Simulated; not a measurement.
# YCu: electron density at the nuclei under pressure

```yaml
crystal:
  lattice:
    - [3.45812, 0.00000, 0.00000]
    - [0.00000, 3.45812, 0.00000]
    - [0.00000, 0.00000, 3.45812]
  atoms:
    - { symbol: Y, position: [0.00000, 0.00000, 0.00000] }
    - { symbol: Cu, position: [0.50000, 0.50000, 0.50000] }
```

Atoms are numbered in the order listed.

The cell is the one relaxed in the Materials Project (mp-712), not relaxed further here; entries there can be hypothetical.

Computed with DFT, r2SCAN, all-electron PAW with datasets made for the crystal, scalar-relativistic.

The runs use a Γ-centred 11×11×11 k mesh, Fermi–Dirac smearing of 0.03 eV, cutoff 240 eV (chosen by the program for this cell), no spin polarisation.

The contact density is the mean electron density over the nuclear volume; its changes follow the s electrons' response to bonding and compression. Changes below are taken from the unscaled cell, where it is 443286 e/Å³ at Y1, 147424 e/Å³ at Cu2.

The datasets are made afresh for each cell, so very small changes are uncertain.

Task: Does compression raise or lower the contact density at Y1?

Result: It raises it, by 2.64 e/Å³ over the whole range.

Task: Tabulate the changes with volume.

Result: 
```json
{"V/V(cell)": "0.9405", "P (GPa)": "5.5", "Δρ(0) Y1 (e/Å³)": "1.48", "Δρ(0) Cu2 (e/Å³)": "2.74"}
{"V/V(cell)": "1.0000", "P (GPa)": "0.2", "Δρ(0) Y1 (e/Å³)": "0.00", "Δρ(0) Cu2 (e/Å³)": "0.00"}
{"V/V(cell)": "1.0600", "P (GPa)": "-3.7", "Δρ(0) Y1 (e/Å³)": "-1.16", "Δρ(0) Cu2 (e/Å³)": "-2.45"}
```

Run times: 3 timed runs behind this (inputs of 2 atoms) took 13 to 18 s of wall time each, on one thread (processor not recorded). The program was a development build.
